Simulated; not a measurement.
KF (started from an entry of an open crystallographic database) (r2SCAN geometry), in the program:

```cif
data_structure
_symmetry_space_group_name_H-M 'P 1'
_symmetry_Int_Tables_number 1
_cell_length_a 3.7603
_cell_length_b 3.7603
_cell_length_c 3.7603
_cell_angle_alpha 60.000
_cell_angle_beta 60.000
_cell_angle_gamma 60.000
_cell_volume 37.60
loop_
_atom_site_label
_atom_site_type_symbol
_atom_site_fract_x
_atom_site_fract_y
_atom_site_fract_z
_atom_site_occupancy
K1 K 0.00000 0.00000 0.00000 1
F1 F 0.50000 0.50000 0.50000 1
```

G0W0@PBE with 141 empty bands, a screening cutoff of 140 eV and a 4×4×4 mesh (PAW, contour deformation) gives 9.686 eV over the mesh points, from a PBE gap of 6.259 eV; it sums over 149 bands with 137 plane waves in the screening and a wave cutoff of 420 eV. No extrapolation in bands, cutoff or mesh was made for G0W0. The values are computed, spin-unpolarised, and not measurements.

Q: Estimate the gap with starting point LDA.

A: 9.687 eV (+0.001 eV), from a Kohn-Sham gap of 5.882 eV.

Q: Estimate the gap with empty bands 61, screening cutoff 80 eV.

A: 9.616 eV (-0.070 eV), from a Kohn-Sham gap of 6.259 eV.

Q: Estimate the gap with empty bands 259, screening cutoff 210 eV.

A: 9.806 eV (+0.120 eV), from a Kohn-Sham gap of 6.259 eV.

Cost: 4 timed runs behind this (inputs of 2 atoms) needed 2.6 to 32 s of wall time each, on 2 threads of Arm Neoverse V2. Launch command: `dft run input.yaml --threads 2 --pin off --max-ram 3686MiB --backend cpu --events-out ev --progress --plain --runs-dir out`. The hosts were shared, so the times are rough. The program was a development build.
